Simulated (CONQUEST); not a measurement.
Pd under changes of volume

One of the cells (14.750 Å³/atom); the others are scaled copies at fixed shape and fractional positions:

```
CELL_PARAMETERS angstrom
2.75277 0.00000 0.00000
0.00000 2.75277 0.00000
0.00000 0.00000 3.89300
ATOMIC_POSITIONS crystal
Pd 0.00000 0.00000 0.00000
Pd 0.50000 0.50000 0.50000
```

* Program: CONQUEST 1.3
* Functional: PBE
* Potentials or basis: PseudoDojo NC PBE, SZP, grid of 32 × 32 × 40 points
* k mesh: 10 × 10 × 7
* Occupations: fermi-dirac, width 0.05 eV
* Spin: no spin polarisation

| volume (Å³/atom) | energy over the lowest point (meV/atom) | pressure (GPa) |
| --- | --- | --- |
| 13.865 | 162.17 | 30.5 |
| 14.160 | 111.84 | 24.6 |
| 14.455 | 72.04 | 19.1 |
| 14.750 | 42.04 | 14.1 |
| 15.045 | ? | ? |
| 15.340 | 7.38 | 5.6 |
| 15.635 | 0.00 | 2.5 |

Q: What does the run at 15.045 Å³/atom give?

A: Energy over the lowest point 20.67 meV/atom; pressure 9.4 GPa.

Worked out: A Birch-Murnaghan fit of order 3 (a polynomial in V^(-2/3)) to the other rows has its minimum at 15.85 Å³/atom, just outside them, with B0 = V·E''(V) = 156 GPa and B' = 5.8. It gives 20.93 meV/atom at 15.045 Å³/atom, against the run's 20.67, and -dE/dV = 9.4 GPa, against 9.4.

Energies are extrapolated to zero smearing.

Caveats: the atomic basis is small; the basis of atomic orbitals isn't converged, which shifts pressures, moduli and gaps; the run breaks the cell's symmetry a little.

Cost: 7 timed runs behind this (PBE equation of state) needed 24 to 29 s of wall time each (median 25 s), on one thread of AMD EPYC 9R45 (Zen 5). Launch command: `Conquest`. The hosts were shared, so the times are rough.
